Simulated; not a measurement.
Input and command of a plane-wave DFT calculation:

```yaml
crystal:
  lattice:
    - [4.3822965116, 0.0, 0.0]
    - [-2.1911482558, 3.7951801059, 0.0]
    - [0.0, 0.0, 5.53421412]
  atoms:
    - { symbol: Bi, position: [0.33333333, 0.66666667, 0.25] }
    - { symbol: Bi, position: [0.66666667, 0.33333333, 0.75] }
    - { symbol: Pt, position: [0.0, 0.0, 0.5] }
    - { symbol: Pt, position: [0.0, 0.0, 0.0] }
basis:
  ecutwfc: 420
kpoints:
  mp_grid: { grid: [12, 12, 8] }
hamiltonian:
  xc: pbe
scf:
  occupations: { method: gaussian, width: 0.1 }
output:
  forces: true
  stress: true
  eigenvalues: true
relax:
  adjacent_minimum: "off"
  f_tol: 0.01
  max_steps: 80
  cell: { stress_tol: 0.05 }
```

```bash
dft run input.yaml --threads 1 --pin off --max-ram 2560MiB --backend cpu --events-out ev --progress --plain --runs-dir out
```

Processor: Intel(R) Xeon(R) Platinum 8259CL CPU @ 2.50GHz (Skylake/Cascade Lake), 1 thread, on a host shared with other jobs.

Problem. How long does it run, and how much memory does it take?

Solution. About 120 s on 1 thread of Intel(R) Xeon(R) Platinum 8259CL CPU @ 2.50GHz (Skylake/Cascade Lake), with other jobs on the host, peak memory 0.58 GiB. It solves 40 bands at 95 k points (the mesh reduced by the symmetry that the task leaves, which can be less than the crystal's) with about 1849 plane waves (on the last cell), in 29 SCF iterations over 5 ionic steps.
